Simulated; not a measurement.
Runs of the program on MoSe2. The cell holds a slab with vacuum, 12 atoms: a = 3.321 Å, b = 3.321 Å, c = 36.044 Å, α = 90.00°, β = 90.00°, γ = 120.00°.

```tsv
task	level	cell	cutoff (eV)	points for each segment of the path	gap on the mesh (eV)	largest force (eV/Å)
relaxation of cell and atoms	LDA	relaxed	420	-	0.96	-
band structure	PBEsol	as given	420	10	(a)	0.14
band structure	LDA	as given	420	10	1.16	0.40
band structure	r2SCAN	as given	500	10	1.26	(b)
```

Alike in all rows: potentials or basis built-in PAW; no spin polarisation; k mesh 9 × 9 × 1; smearing fermi-dirac 0.05 eV.

**Question.** Fill in the values left out.

**Answer.** (a) 1.17; (b) 0.02.

Caveats: the PAW data sets come from PBE, with cores solved anew for the run's functional, which leaves a small shift of forces and pressure; odd divisions of the mesh miss points on the zone boundary, where band edges often lie, so the gap on the mesh can be too wide (some runs); the plane-wave basis is chosen anew once the cell has moved, so the energies of steps on either side of that aren't comparable (some runs).

A k mesh can miss the band edges, and the runs leave out spin-orbit coupling on Mo, Se.

Runs at the PBE level aren't shown here.

Wall time of the runs with 12 atoms in the input: r2SCAN band structure, 71 s; PBEsol band structure, 77 s; LDA band structure, 90 s; LDA cell relaxation, 95 s. They ran on 4 threads of Intel Xeon at 2.7 GHz. The times give a sense of scale, and aren't a controlled comparison. The hosts were shared, so the times are rough. The program was a development build.
